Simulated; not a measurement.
# K4Br2O: levels and charges under dearer methods

A database entry relaxed whole under r2SCAN at zero pressure (I4/mmm, No. 139):

```
K O Br
1.0
     0.00000    5.14000    0.00000
     5.14000    0.00000    0.00000
     2.57000    2.57000   -8.26192
K O Br
4 1 2
Direct
  0.50000 0.00000 0.00000
  0.00000 0.50000 0.00000
  0.15443 0.15443 0.69115
  0.84557 0.84557 0.30885
  0.00000 0.00000 0.00000
  0.35584 0.35584 0.28832
  0.64416 0.64416 0.71168
```

Single points on this cell with plane-wave PAW DFT (r2SCAN 500 eV, hybrids 420 eV; fermi-dirac occupations of width 0.020 eV; no moments): r2SCAN on a 6×6×6 Γ-centred mesh; HSE06 on a 4×4×4 Γ-centred mesh; PBE0 on a 4×4×4 Γ-centred mesh.

Q: What does each level give for gap and charges?

A: The runs give:

```json
{"level": "r2SCAN", "gap (eV), or kind": "1.41", "pressure (GPa)": "0.0", "Bader charge of K (e)": "+0.81", "Bader charge of O (e)": "-1.52", "Bader charge of Br (e)": "-0.86"}
{"level": "HSE06", "gap (eV), or kind": "2.19", "pressure (GPa)": "0.4", "Bader charge of K (e)": "+0.81", "Bader charge of O (e)": "-1.53", "Bader charge of Br (e)": "-0.86"}
{"level": "PBE0", "gap (eV), or kind": "2.92", "pressure (GPa)": "0.4", "Bader charge of K (e)": "+0.81", "Bader charge of O (e)": "-1.54", "Bader charge of Br (e)": "-0.86"}
```

Under r2SCAN the gap is 1.41 eV, over mesh and band path. HSE06 moves it by +0.78 eV and PBE0 by +1.51 eV; PBE0 keeps its exact exchange at long range, which widens the gap over HSE06's by 0.73 eV on their common mesh.

Caveats: the relaxation kept the start's symmetry; HSE06 is read on its mesh and at the zone's corners, PBE0 on its mesh alone; hybrid pressures are good to a few tenths of a GPa; no spin-orbit coupling, which narrows gaps of heavier elements; pressure is positive in compression.

Timing: 4 timed runs behind this (inputs of 7 atoms) took 48 s to 6.1 min of wall time each, on 2 threads of Intel Xeon 6975P-C (Granite Rapids). Launch command: `dft run input.yaml --threads 2 --pin off --max-ram 5632MiB --backend cpu --events-out ev --progress --plain --runs-dir out`. The hosts were shared, and the program was a development build.
